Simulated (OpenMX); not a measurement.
# CoO: equation of state with LDA

CoO:

```
Co O
1.0
     0.00000    2.13150    2.13150
     2.13150    0.00000    2.13150
     2.13150    2.13150    0.00000
Co O
1 1
Direct
  0.00000 0.00000 0.00000
  0.50000 0.50000 0.50000
```

- Program: OpenMX 3.8.5
- Task: equation of state
- Functional: LDA
- Potentials or basis: OpenMX 2013 LDA set, Co6.0H-s3p2d2, O6.0-s2p2d1, fixed grid of 32 × 32 × 32 points
- k mesh: 11 × 11 × 11
- Occupations: fermi-dirac, width 0.05 eV
- Spin: collinear spin, ferromagnetic start
- Starting moments: [2.0, 0.0] μB
- Mixing scheme: rmm-diisk
- SCF threshold: 1e-08 Ha
- Solver: band
- Grid points, held for all volumes: 32 × 32 × 32

```yaml
Equilibrium_volume: "8.61 Å³/atom (rough: see the caveat)"
Bulk_modulus: 159 GPa (rough)
```

Energy against volume, from the lowest point:
```csv
volume (Å³/atom),energy (meV/atom)
9.103,0.00
9.297,12.50
9.490,28.52
9.684,48.11
9.878,71.27
10.071,97.69
10.265,126.84
```

Caveat: the fit is doubtful: noisy points or a state that changes with volume; the minimum lies near or beyond the end of the volumes run; volumes in these bases differ from converged ones by about 1 %, for some elements by several; the basis of atomic orbitals isn't converged, which shifts pressures, moduli and gaps.
